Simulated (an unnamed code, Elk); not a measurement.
## ZnO: strain and displacement

```yaml
crystal:
  lattice:
    - [3.24940, 0.00000, 0.00000]
    - [-1.62470, 2.81406, 0.00000]
    - [0.00000, 0.00000, 5.20380]
  atoms:
    - { symbol: Zn, position: [0.33333, 0.66667, 0.00000] }
    - { symbol: Zn, position: [0.66667, 0.33333, 0.50000] }
    - { symbol: O, position: [0.33333, 0.66667, 0.38210] }
    - { symbol: O, position: [0.66667, 0.33333, 0.88210] }
```

Atom numbers follow the list: Zn1, Zn2, O3, O4.

The cell is a measured one (Crystallography Open Database entry 9004178); the temperature and pressure of the measurement aren't taken into account, and nothing was relaxed.

Theory: DFT, PBE, all-electron APW+lo, Dirac cores, scalar-relativistic bands in Elk 11.2.3 with local patches.

Numerical set-up: a Γ-centred 10×10×6 k mesh, Fermi–Dirac smearing of 0.0136 eV, R·Kmax = 8 on the mean sphere radius, lmax = 10, no spin polarisation; the unnamed code's LAPW agrees with Elk's plain run of this crystal within 0.15 eV in the gap (where the two part, Elk's levels and gaps are left out).

Semilocal functionals give too small gaps.

x, y and z are the Cartesian axes of the cell as listed; fractional coordinates follow a strain, and an engineering shear is twice the off-diagonal strain component.

Vzz stands for the principal value of largest size of the field-gradient tensor, whatever its axis.

With equal xy, yz and zx engineering shear strains of -3 %: Vzz in 10²¹ V/m²: Zn1 0.74 → -1.77 (η = 0.39), Zn2 0.74 → 1.30 (η = 0.61), O3 -0.34 → -0.98 (η = 0.24), O4 -0.34 → -0.70 (η = 0.33); gap on the k mesh 0.82 → 0.75 eV.

Wall times with 4 atoms in the input: unnamed code, 92 s, on one thread of Arm Neoverse N1 or Intel Xeon 6975P-C (Granite Rapids), where recorded. The times give a sense of scale. Some hosts were shared with other jobs. The unnamed code was a development build.
